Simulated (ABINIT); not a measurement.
# Ba2N (R-3m) in ABINIT: reference runs

Reference runs on Ba2N: the cell as given.

Everything below comes from runs of ABINIT 10.8.3 (patched build). Logs are shortened: lines on timing, memory, paths and dates and some standing lists are left out, and cuts for length are marked. The log counts tension as positive stress, the text compression.

### 1 Starting point

Symmetry: R-3m, No. 166, trigonal system. Conventional cell: a = 4.029 Å, b = 4.029 Å, c = 22.425 Å, α = 90.00°, β = 90.00°, γ = 120.00°. Ba (site symmetry 3m) is surrounded by 3 N at 2.77 Å. N (site symmetry -3m) is surrounded by 6 Ba at 2.77 Å.

### 2 Single point, PBE

Input file run.abi:

```
# Pseudopotentials
pp_dirpath "./"
pseudos "Ba.GGA_PBE-JTH.xml, N.GGA_PBE-JTH.xml"

# Structure
acell 14.7938609423 14.7938609423 14.7938609424
rprim
     0.2573265554     0.1485675561     0.9548354440
    -0.2573265554     0.1485675561     0.9548354440
     0.0000000000    -0.2971351121     0.9548354440
ntypat 2
znucl 56 7
natom 3
typat 1 1 2
xcart
     0.0000000000     0.0000000000    31.0848802841
     0.0000000000     0.0000000000    11.2922280606
     0.0000000000     0.0000000000     0.0000000000

# Plane-wave basis
ecut 26.0
pawecutdg 48.0

# k points
kptopt 1
ngkpt 8 8 8
nshiftk 1
shiftk 0.0 0.0 0.0

# Exchange and correlation
ixc 11

# Bands and occupations
nband 17
occopt 3
tsmear 0.05 eV

# SCF cycle
nstep 100
tolvrs 1.0e-9

# Output
iomode 3
prtwf 0
prteig 0
prtebands 0
prtden 1
prtvha 1
prtvclmb 1
prtpot 1
```

Potentials or basis: JTH PAW PBE v2.0.

Command:

```console
> abinit run.abi > log 2>&1
```

run.abo:

```text
.Version 10.8.3 of ABINIT
 Symmetries : space group R-3 m (#166); Bravais hR (rhombohedral)
================================================================================
 Values of the parameters that define the memory need of the present run
     intxc =       0    ionmov =       0      iscf =      17    lmnmax =      18
     lnmax =       6     mgfft =      72  mpssoang =       3    mqgrid =    3001
     natom =       3  nloc_mem =       2    nspden =       1   nspinor =       1
    nsppol =       1      nsym =      12    n1xccc =       1    ntypat =       2
    occopt =       3   xclevel =       2
       mpw =        4509          nfft =      373248          nkpt =          65
 PAW method is used; the additional fine FFT grid is defined by:
   mgfftf=        96    nfftf =    884736
================================================================================
================================================================================

--------------------------------------------------------------------------------
------------- Echo of variables that govern the present computation ------------
--------------------------------------------------------------------------------
 -outvars: echo values of preprocessed input variables --------
            acell      1.4793860942E+01  1.4793860942E+01  1.4793860942E+01 Bohr
              amu      1.37327000E+02  1.40067400E+01
             ecut      2.60000000E+01 Hartree
                       outvar_i_n : Printing only first  50 k-points.
              ixc          11
                       outvar_i_n : Printing only first  50 k-points.
         kptrlatt        8    0    0      0    8    0      0    0    8
          kptrlen      6.09096524E+01
            natom           3
            nband          17
            ngfft          72      72      72
          ngfftdg          96      96      96
             nkpt          65
            nstep         100
             nsym          12
           ntypat           2
                       prtocc : prtvol=0, do not print more k-points.
           occopt           3
        pawecutdg      4.80000000E+01 Hartree
         pawxcdev           0
        prtebands           0
           prteig           0
           prtpot           1
         prtvclmb           1
           prtvha           1
            prtwf           0
            rprim      2.5732655540E-01  1.4856755610E-01  9.5483544400E-01
                      -2.5732655540E-01  1.4856755610E-01  9.5483544400E-01
                       0.0000000000E+00 -2.9713511210E-01  9.5483544400E-01
          spgroup         166
           tolvrs      1.00000000E-09
           tsmear      1.83746611E-03 Hartree
            typat      1  1  2
           useylm           1
                       outvars : Printing only first  50 k-points.
           xangst     -3.3761524373E-16  5.6271572655E-10  1.6449410239E+01
                      -3.5401290423E-18  2.0441824821E-10  5.9755897458E+00
                       0.0000000000E+00  0.0000000000E+00  0.0000000000E+00
            xcart     -6.3800034657E-16  1.0633786099E-09  3.1084880284E+01
                      -6.6898743404E-18  3.8629450426E-10  1.1292228060E+01
                       0.0000000000E+00  0.0000000000E+00  0.0000000000E+00
             xred      7.3353000000E-01  7.3353000000E-01  7.3353000000E-01
                       2.6647000000E-01  2.6647000000E-01  2.6647000000E-01
                       0.0000000000E+00  0.0000000000E+00  0.0000000000E+00
            znucl       56.00000    7.00000

================================================================================

 chkinp: Checking input parameters for consistency.

================================================================================
== DATASET  1 ==================================================================

--- !DatasetInfo
iteration_state: {dtset: 1, }
dimensions: {natom: 3, nkpt: 65, mband: 17, nsppol: 1, nspinor: 1, nspden: 1, mpw: 4509, }
cutoff_energies: {ecut:  26.0, pawecutdg:  48.0, }
electrons: {nelect:   2.50000000E+01, charge:   0.00000000E+00, occopt:   3.00000000E+00, tsmear:   1.83746611E-03, }
meta: {optdriver: 0, ionmov: 0, optcell: 0, iscf: 17, paral_kgb: 0, }
...

 Exchange-correlation functional for the present dataset will be:
  GGA: Perdew-Burke-Ernzerhof functional - ixc=11
  J.P.Perdew, K.Burke, M.Ernzerhof, PRL 77, 3865 (1996)

 Real(R)+Recip(G) space primitive vectors, cartesian coordinates (Bohr,Bohr^-1):
 R(1)=  3.8068533  2.1978878 14.1257028  G(1)=  0.1313421  0.0758304  0.0235976
 R(2)= -3.8068533  2.1978878 14.1257028  G(2)= -0.1313421  0.0758304  0.0235976
 R(3)=  0.0000000 -4.3957755 14.1257028  G(3)=  0.0000000 -0.1516608  0.0235976
 Unit cell volume ucvol=  7.0914160E+02 bohr^3
 Angles (23,13,12)=  2.98229767E+01  2.98229767E+01  2.98229767E+01 degrees

 Coarse grid specifications (used for wave-functions):

 getcut: wavevector=  0.0000  0.0000  0.0000  ngfft=  72  72  72
         ecut(hartree)=     26.000   => boxcut(ratio)=   2.12055

 Fine grid specifications (used for densities):

 getcut: wavevector=  0.0000  0.0000  0.0000  ngfft=  96  96  96
         ecut(hartree)=     48.000   => boxcut(ratio)=   2.08099

--- Pseudopotential description ------------------------------------------------
- pspini: atom type   1  psp file is ./Ba.GGA_PBE-JTH.xml
 Pseudopotential format is: paw10
 basis_size (lnmax)=  6 (lmn_size= 18), orbitals=   0   0   1   1   2   2
 Spheres core radius: rc_sph= 2.31518568
 Shapefunction is SIN type: shapef(r)=[sin(pi*r/rshp)/(pi*r/rshp)]**2
 Radius for shape functions =  1.90897922
 Compensation charge density is not taken into account in XC energy/potential

- pspini: atom type   2  psp file is ./N.GGA_PBE-JTH.xml
 Pseudopotential format is: paw10
 basis_size (lnmax)=  4 (lmn_size=  8), orbitals=   0   0   1   1
 Spheres core radius: rc_sph= 1.20497474
 Shapefunction is SIN type: shapef(r)=[sin(pi*r/rshp)/(pi*r/rshp)]**2
 Radius for shape functions =  1.00243812
 Compensation charge density is not taken into account in XC energy/potential

   3.16165153E+03                                ecore*ucvol(ha*bohr**3)
--------------------------------------------------------------------------------

[... 7 lines left out ...]

     iter   Etot(hartree)      deltaE(h)  residm     nres2
 ETOT  1  -61.898770689378    -6.190E+01 3.618E-02 2.106E+02
 ETOT  2  -61.834959696411     6.381E-02 1.871E-02 2.656E+02
 ETOT  3  -61.741302819268     9.366E-02 4.891E-03 1.369E+01
 ETOT  4  -61.734636138097     6.667E-03 2.780E-03 8.655E+00
 ETOT  5  -61.731223577860     3.413E-03 3.190E-04 6.065E-01
 ETOT  6  -61.731161557903     6.202E-05 3.953E-04 5.581E-02
 ETOT  7  -61.731138783760     2.277E-05 1.706E-04 3.013E-03
 ETOT  8  -61.731141085067    -2.301E-06 9.619E-05 2.842E-04
 ETOT  9  -61.731141773524    -6.885E-07 8.566E-05 1.323E-04
 ETOT 10  -61.731141627142     1.464E-07 5.102E-05 2.338E-05
 ETOT 11  -61.731141619852     7.290E-09 3.908E-05 8.061E-07
 ETOT 12  -61.731141620045    -1.935E-10 3.260E-05 4.621E-07
 ETOT 13  -61.731141620068    -2.301E-11 2.540E-05 7.763E-07
 ETOT 14  -61.731141619806     2.620E-10 2.060E-05 4.849E-08
 ETOT 15  -61.731141619798     8.498E-12 1.541E-05 7.124E-09
 ETOT 16  -61.731141619798     3.340E-13 1.332E-05 2.887E-09
 ETOT 17  -61.731141619796     1.656E-12 8.959E-06 4.563E-11

 At SCF step   17       nres2   =  4.56E-11 < tolvrs=  1.00E-09 =>converged.

 Cartesian components of stress tensor (hartree/bohr^3)
  sigma(1 1)= -2.02573806E-05  sigma(3 2)= -1.23700480E-13
  sigma(2 2)= -2.02573838E-05  sigma(3 1)=  0.00000000E+00
  sigma(3 3)= -2.51315123E-05  sigma(2 1)=  0.00000000E+00

--- !ResultsGS
iteration_state: {dtset: 1, }
comment   : Summary of ground state results
lattice_vectors:
- [  3.8068533,   2.1978878,  14.1257028, ]
- [ -3.8068533,   2.1978878,  14.1257028, ]
- [  0.0000000,  -4.3957755,  14.1257028, ]
lattice_lengths: [  14.79386,   14.79386,   14.79386, ]
lattice_angles: [ 29.823,  29.823,  29.823, ] # degrees, (23, 13, 12)
lattice_volume:   7.0914160E+02
convergence: {deltae:  1.656E-12, res2:  4.563E-11, residm:  8.959E-06, diffor: null, }
etotal    :  -6.17311416E+01
entropy   :   0.00000000E+00
fermie    :   1.13245679E-01
cartesian_stress_tensor: # hartree/bohr^3
- [ -2.02573806E-05,   0.00000000E+00,   0.00000000E+00, ]
- [  0.00000000E+00,  -2.02573838E-05,  -1.23700480E-13, ]
- [  0.00000000E+00,  -1.23700480E-13,  -2.51315123E-05, ]
pressure_GPa:   6.4379E-01
xred      :
- [  7.3353E-01,   7.3353E-01,   7.3353E-01, Ba]
- [  2.6647E-01,   2.6647E-01,   2.6647E-01, Ba]
- [  0.0000E+00,   0.0000E+00,   0.0000E+00,  N]
cartesian_forces: # hartree/bohr
- [ -2.19959225E-19,   8.88043928E-15,   6.13262245E-04, ]
- [  2.19959225E-19,  -8.88043928E-15,  -6.13262245E-04, ]
- [ -0.00000000E+00,  -0.00000000E+00,  -0.00000000E+00, ]
force_length_stats: {min:   0.00000000E+00, max:   6.13262245E-04, mean:   4.08841497E-04, }
...

 Integrated electronic density in atomic spheres:
 ------------------------------------------------
 Atom  Sphere_radius  Integrated_density
    1        2.31519          6.52322703
    2        2.31519          6.52322703
    3        1.20497          2.46028234

================================================================================

 ----iterations are completed or convergence reached----

 Mean square residual over all n,k,spin=   31.729E-09; max=  89.587E-07
 reduced coordinates (array xred) for    3 atoms
       0.733530000004      0.733530000004      0.733530000004
       0.266469999996      0.266469999996      0.266469999996
       0.000000000000      0.000000000000      0.000000000000
 rms dE/dt=  7.0731E-03; max dE/dt=  8.6628E-03; dE/dt below (all hartree)
    1      -0.008662760201     -0.008662760201     -0.008662760201
    2       0.008662760201      0.008662760201      0.008662760201
    3       0.000000000000      0.000000000000      0.000000000000

 cartesian coordinates (angstrom) at end:
    1     -0.00000000000000     0.00000000056272    16.44941023865994
    2     -0.00000000000000     0.00000000020442     5.97558974576071
    3      0.00000000000000     0.00000000000000     0.00000000000000

 cartesian forces (hartree/bohr) at end:
    1     -0.00000000000000     0.00000000000001     0.00061326224506
    2      0.00000000000000    -0.00000000000001    -0.00061326224506
    3     -0.00000000000000    -0.00000000000000    -0.00000000000000
 frms,max,avg= 2.8909459E-04 6.1326225E-04   0.000E+00  0.000E+00  0.000E+00 h/b

 cartesian forces (eV/Angstrom) at end:
    1     -0.00000000000000     0.00000000000046     0.03153521256772
    2      0.00000000000000    -0.00000000000046    -0.03153521256772
    3     -0.00000000000000    -0.00000000000000    -0.00000000000000
 frms,max,avg= 1.4865842E-02 3.1535213E-02   0.000E+00  0.000E+00  0.000E+00 e/A
 length scales= 14.793860942300 14.793860942300 14.793860942400 bohr
              =  7.828574066622  7.828574066622  7.828574066675 angstroms
 Fermi (or HOMO) energy (hartree) =   0.11325   Average Vxc (hartree)=  -0.31428
 Eigenvalues (hartree) for nkpt=  65  k points:
 kpt#   1, nband= 17, wtk=  0.00195, kpt=  0.0000  0.0000  0.0000 (reduced coord)
  -0.92432   -0.91854   -0.42367   -0.36602   -0.36602   -0.36344   -0.36195   -0.36195
  -0.29813    0.01223    0.04293    0.04293    0.05755    0.17693    0.19165    0.20231
   0.20231
      occupation numbers for kpt#   1
   2.00000    2.00000    2.00000    2.00000    2.00000    2.00000    2.00000    2.00000
   2.00000    2.00000    2.00000    2.00000    2.00000    0.00000    0.00000    0.00000
   0.00000
 prteigrs : prtvol=0 or 1, do not print more k-points.

--- !EnergyTerms
iteration_state     : {dtset: 1, }
comment             : Components of total free energy in Hartree
kinetic             :  2.39051466626503E+01
hartree             :  1.63860901013512E+01
xc                  : -2.18671098025492E+01
Ewald energy        : -4.35125417303147E+01
psp_core            :  4.45842059776702E+00
local_psp           : -4.39441694787429E+01
PAW spherical_terms :  2.84368663939564E+00
internal            : -6.17304770104426E+01
'-kT*entropy'       : -6.64787575030249E-04
total_energy        : -6.17311417980176E+01
total_energy_eV     : -1.67978994287128E+03
...

--- !EnergyTermsDC
iteration_state     : {dtset: 1, }
comment             : '"Double-counting" decomposition of free energy'
band_energy         : -8.51112874013738E+00
Ewald energy        : -4.35125417303147E+01
psp_core            :  4.45842059776702E+00
xc_dc               : -1.86553209720883E+01
PAW spherical_terms :  4.49009401255238E+00
internal            : -6.17304768322209E+01
'-kT*entropy'       : -6.64787575030249E-04
total_energy_dc     : -6.17311416197960E+01
total_energy_dc_eV  : -1.67978993802162E+03
...

--- !EnergyTermsWithPAWCore
iteration_state     : {dtset: 1, }
comment             : 'Components of total free energy, including PAW core contributions'
Total energy        : -1.63260716648808E+04
Total energy DC     : -1.63260716647025E+04
Total energy (eV)   : -4.44255041952636E+05
Total energy DC (eV): -4.44255041947787E+05
...

 Cartesian components of stress tensor (hartree/bohr^3)
  sigma(1 1)= -2.02573806E-05  sigma(3 2)= -1.23700480E-13
  sigma(2 2)= -2.02573838E-05  sigma(3 1)=  0.00000000E+00
  sigma(3 3)= -2.51315123E-05  sigma(2 1)=  0.00000000E+00

-Cartesian components of stress tensor (GPa)         [Pressure=  6.4379E-01 GPa]
- sigma(1 1)= -5.95992714E-01  sigma(3 2)= -3.63939378E-09
- sigma(2 2)= -5.95992807E-01  sigma(3 1)=  0.00000000E+00
- sigma(3 3)= -7.39394618E-01  sigma(2 1)=  0.00000000E+00

== END DATASET(S) ==============================================================
================================================================================

 -outvars: echo values of variables after computation  --------
            acell      1.4793860942E+01  1.4793860942E+01  1.4793860942E+01 Bohr
           etotal     -6.1731141620E+01
            fcart     -2.1995922493E-19  8.8804392781E-15  6.1326224506E-04
                       2.1995922493E-19 -8.8804392781E-15 -6.1326224506E-04
                      -0.0000000000E+00 -0.0000000000E+00 -0.0000000000E+00
            rprim      2.5732655540E-01  1.4856755610E-01  9.5483544400E-01
                      -2.5732655540E-01  1.4856755610E-01  9.5483544400E-01
                       0.0000000000E+00 -2.9713511210E-01  9.5483544400E-01
           strten     -2.0257380612E-05 -2.0257383777E-05 -2.5131512265E-05
                      -1.2370048024E-13  0.0000000000E+00  0.0000000000E+00
           xangst     -3.3761524373E-16  5.6271572655E-10  1.6449410239E+01
                      -3.5401290423E-18  2.0441824821E-10  5.9755897458E+00
                       0.0000000000E+00  0.0000000000E+00  0.0000000000E+00
             xred      7.3353000000E-01  7.3353000000E-01  7.3353000000E-01
                       2.6647000000E-01  2.6647000000E-01  2.6647000000E-01
                       0.0000000000E+00  0.0000000000E+00  0.0000000000E+00
 Calculation completed.
```

Run time: 12 min. Hardware: 1 thread of Arm Neoverse V1, shared host; peak memory 0.57 GiB.

Results:

```
Free energy                                           : -1679.7899 eV
Pressure                                              : 0.6 GPa
Largest force                                         : 0.032 eV/Å
Band gap on the k mesh                                : none (metal or under the smearing width)
Valence electrons inside the program's atomic spheres : Ba 6.52; N 2.46
```

Forces in eV/Å, atoms in the order of the input:
```
Ba   0.000  0.000  0.032
Ba   0.000  0.000 -0.032
N    0.000  0.000  0.000
```

Caveat: this set's barium file shifts pressures by 1.5 GPa and gaps by 0.1 eV against other sets. Spin-orbit coupling is left out, which matters for the levels of Ba.
